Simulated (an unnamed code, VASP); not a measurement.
## Two plane-wave programs on SiRu

Contents of INCAR:

```
  ALGO = Fast
  EDIFF = 1E-7
  ENCUT = 520
  ISIF = 2
  ISMEAR = 0
  LASPH = T
  LCHARG = F
  LREAL = F
  LWAVE = F
  NBANDS = 16
  NELM = 100
  PREC = Accurate
  SIGMA = 0.15
```

File KPOINTS:

```
k-points
0
Gamma
  16 16 16
```

The input POSCAR:

```
SiRu
1.0
    2.9161240700      0.0000000000      0.1640319789
    0.0000000000      2.9161240700      0.0000000000
    0.1640319789      0.0000000000      2.9161240700
Si Ru
1 1
Direct
    0.5000000000      0.5000000000      0.5000000000
    0.0000000000      0.0000000000      0.0000000000
```

Input for the unnamed code:

```yaml
crystal:
  lattice:
    - [2.91612407, 0.0, 0.1640319789]
    - [0.0, 2.91612407, 0.0]
    - [0.1640319789, 0.0, 2.91612407]
  atoms:
    - { symbol: Si, position: [0.5, 0.5, 0.5] }
    - { symbol: Ru, position: [0.0, 0.0, 0.0] }
basis:
  ecutwfc: 420
kpoints:
  mp_grid: { grid: [16, 16, 16] }
hamiltonian:
  xc: lda
scf:
  occupations: { method: gaussian, width: 0.15 }
output:
  forces: true
  stress: true
  eigenvalues: true
```

Change from the starting cell: strain +0.1125 x Voigt [0, 0, 0, 0, 1, 0], atoms carried along.

Alike in both runs: task single point; functional LDA; k mesh 16 × 16 × 16; occupations gaussian, width 0.15 eV; no spin polarisation.

|  | VASP | unnamed code |
| --- | --- | --- |
| version | VASP 6.6.1 | unnamed code |
| potentials or method | VASP PAW LDA potentials, release 64 (Si, Ru_pv) | scalar-relativistic, plane waves, PAW |
| plane-wave cutoff (eV) | 520 | 420 |
| valence electrons in the cell | 18 | 20 |

|  | VASP | unnamed code | unnamed code less VASP |
| --- | --- | --- | --- |
| gap on the k mesh at the Fermi level (eV) | none | none | - |
| pressure (GPa) | -2.0 | -2.7 | -0.75 |
| largest component of the traceless stress (GPa) | 11.06 | 10.89 | -0.167 |

A gap of «none» marks a metal or a gap that the smearing closes. The two sets of potentials don't hold the same shells in valence.
